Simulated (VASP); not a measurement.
Ni3Ge:

```
CELL_PARAMETERS angstrom
3.53033 0.00000 0.00000
0.00000 3.53033 0.00000
0.00000 0.00000 3.53033
ATOMIC_POSITIONS crystal
Ge 0.00000 0.00000 0.00000
Ni 0.50000 0.50000 0.00000
Ni 0.00000 0.50000 0.50000
Ni 0.50000 0.00000 0.50000
```

The cell comes from a database or a generator and needn't be the stable form of this composition.

| Property | Result |
| --- | --- |
| Program | VASP 6.6.1 |
| Task | single point |
| Functional | PBE |
| Potentials or basis | VASP PAW PBE potentials, release 64 (Ge_d, Ni) |
| Cutoff | 520 eV |
| k mesh | 8 × 8 × 8 |
| Occupations | fermi-dirac, width 0.05 eV |
| Spin | collinear spin, ferromagnetic start |
| Starting moments | [0.0, 1.0, 1.0, 1.0] μB |

On this cell: pressure 8.6 GPa; largest force zero by symmetry; net moment 0.00 μB per cell; band gap on the k mesh none (metal or under the smearing width).

The same run follows on a disturbed copy (atoms moved at random, drawn with an rms of 0.05 Å):

```
Ge Ni
1.0
     3.53033    0.00000    0.00000
     0.00000    3.53033    0.00000
     0.00000    0.00000    3.53033
Ge Ni
1 3
Direct
  0.01482 0.00613 0.99582
  0.49066 0.49978 0.00353
  0.99542 0.49706 0.50131
  0.48740 0.00249 0.49681
```

Q: What does the disturbed cell give?

A: The energy (extrapolated to zero smearing) moves by +10.5 meV/atom; pressure 9.2 GPa; largest force 0.734 eV/Å; net moment 0.00 μB per cell; band gap on the k mesh none (metal or under the smearing width).

Forces in eV/Å, atoms in the order of the input:
```
Ge  -0.698 -0.218  0.070
Ni   0.462  0.161 -0.161
Ni  -0.329  0.240 -0.024
Ni   0.565 -0.183  0.115
```

Stress tensor (GPa, compression positive):
```
 9.25  0.11 -0.03
 0.11  9.22 -0.08
-0.03 -0.08  9.27
```

Of two timed runs behind this (PBE single point; inputs of 4 atoms), the shorter took 90 s of wall time and the longer 11 min, on one MPI rank of Intel Xeon Platinum 8488C (Sapphire Rapids). Launch command: `mpirun -np 1 vasp_std > vasp.out`. The hosts were shared with other jobs, which can slow a run.
